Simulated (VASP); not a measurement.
Crystal: VSe2.

```xyz
6
Lattice="3.3550 0.0000 0.0000 -3.3550 5.8110 0.0000 0.0000 0.0000 6.1340" Properties=species:S:1:pos:R:3 pbc="T T T"
V     0.0000    0.0000    0.0000
V    -1.6775    2.9055    0.0000
Se    0.0000    1.9370    1.5335
Se    1.6775    0.9685    4.6005
Se   -1.6775    4.8425    1.5335
Se    0.0000    3.8740    4.6005
```

Base run:

```yaml
Program: VASP 6.6.1
Functional: PBEsol
Potentials_or_basis: VASP PAW PBE potentials, release 64 (V_sv, Se)
Cutoff: 450 eV
k_mesh: 8 × 4 × 4
Occupations: gaussian, width 0.05 eV
Spin: collinear spin, ferromagnetic start
Starting_moments: "[1.0, 1.0, 0.0, 0.0, 0.0, 0.0] μB"
Hubbard_terms: V d U = 5 eV
```

Its results: band gap on the k mesh none (metal or under the smearing width); pressure 6.4 GPa; net moment 2.13 μB per cell; site moments V +1.38; Se -0.15 μB; largest force 0.445 eV/Å.

Task: The run is repeated on the same cell with these changes: k mesh from 8 × 4 × 4 to 11 × 6 × 6; hubbard terms from V d U = 5 eV to V d U = 3 eV. What comes out?

Result: Band gap on the k mesh none (metal or under the smearing width); pressure 3.2 GPa; net moment 2.18 μB per cell; site moments V +1.32; Se -0.13 μB; largest force 0.337 eV/Å.

Several settings changed at once, so the effect can't be laid on one alone.

Caveats: the PAW data sets were made with another functional, which shifts forces and pressure a little; this functional lacks dispersion, which binds the layers, so the pressure and a relaxed spacing across them are unreliable.

Timing: of two timed runs behind this (PBEsol+U single point; inputs of 6 atoms), the shorter took 3.3 min of wall time and the longer 16 min, on 2 MPI ranks of Intel Xeon 6975P-C (Granite Rapids). Launch command: `mpirun -np 2 vasp_std > vasp.out`. The hosts were shared with other jobs, which can slow a run.
